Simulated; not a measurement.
A run of the program:

input.yaml

```yaml
crystal:
  lattice:
    - [0.0, 2.7675, 2.7675]
    - [2.7675, 0.0, 2.7675]
    - [2.7675, 2.7675, 0.0]
  atoms:
    - { symbol: Ir, position: [0.75, 0.75, 0.75] }
    - { symbol: Ir, position: [0.25, 0.25, 0.25] }
    - { symbol: P, position: [0.0, 0.0, 0.0] }
hamiltonian:
  xc: pbe
  pseudopotentials: { kind: paw }
kpoints:
  mp_grid: { grid: [8, 8, 8] }
scf:
  occupations: { method: fermi_dirac, width: 0.05 }
output:
  forces: true
  stress: true
  eigenvalues: true
  write_density: true
  write_potential: true
  elf: true
  volumetric_format: npy
relax:
  f_tol: 0.01
  max_steps: 40
  cell: { stress_tol: 0.05 }
```

Potentials or basis: built-in PAW.

Command:

```sh
$ dft run input.yaml --threads 2 --pin off --max-ram 5632MiB --backend cpu --events-out ev --progress --plain --runs-dir out
```

Hardware: 2 threads of Arm Neoverse V1, on a shared host.

**Question.** How long does it take, and how much memory?

**Answer.** Wall time 5.6 s on 2 threads of Arm Neoverse V1, with other jobs on the host, peak memory 0.33 GiB. Counts: scf iterations 33, plane waves 869, k points 29, bands 24, ion steps 5.
